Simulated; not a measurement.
An input for Ni

The cell (1 atom) is Ni as an experimental structure (space group Fm-3m). The computed pressure is over 10 GPa in size, so the cell is far from the computed equilibrium volume. Source: COD entry 2102287, which need not be the ambient phase.

Method: DFT, r2SCAN, PAW, plane waves, scalar-relativistic (development build ahead of 0.2.0).

```yaml
crystal:
  lattice:
    - [0.0, 1.7737, 1.7737]
    - [1.7737, 0.0, 1.7737]
    - [1.7737, 1.7737, 0.0]
  atoms:
    - { symbol: Ni, position: [0.0, 0.0, 0.0], spin: 2.0 }
magnetization:
  spin_polarized: true
hamiltonian:
  xc: r2scan
  pseudopotentials: { kind: paw }
basis:
  ecutwfc: 500
kpoints:
  mp_grid: { grid: [13, 13, 13] }
scf:
  occupations: { method: fixed }
  lower_state_search: "off"
  max_iter: 80
output:
  forces: true
  stress: true
```

r2SCAN tends to overstate moments and magnetic energies in itinerant metals. With one magnetic atom in the cell its copies can only be parallel; orders in a larger cell may lie lower. Only one magnetic start was run, with no search, so the state need not be the lowest.

Launched as:
```sh
dft run input.yaml --threads 2 --pin off --max-ram 5120MiB --backend cpu --events-out ev --progress --plain --runs-dir out
```

Machine: 2 threads of Arm Neoverse V1 (shared host).

**Question.** Does the program run this input?

**Answer.** No, it refuses it: inconsistent input (scf.occupations.method, magnetization): a σ = 0 step fill (method: fixed, or a smearing width below the step floor) with no hard lock on the total moment puts the same N_el/2 bands in each spin channel, which gives a total moment of zero, but the starting moments sum to +2.0000 μB; make the starting moments (crystal.atoms[].spin / magnetization.per_species / magnetization.initial_magnetization) sum to zero, or set magnetization.spin_locking.lock_magnetization: hard with an even integer magnetization.initial_magnetization, or use a smearing method with a finite width, such as fermi_dirac

**Question.** What has to change?

**Answer.** The setting at fault is “fixed occupations”: with Gaussian smearing of 0.1 eV and the automatic number of bands the same cell converges in 14 iterations, spin-polarised, site moments Ni1 0.85 μB, total 0.78 μB per cell, no gap on the k-mesh. Changes that cure it: Fermi–Dirac smearing of 0.1 eV (14 iterations, free energy shifted by -18.5 meV/atom, zero-width estimate shifted by -0.4 meV/atom, pressure -11.1 GPa against -11.0).
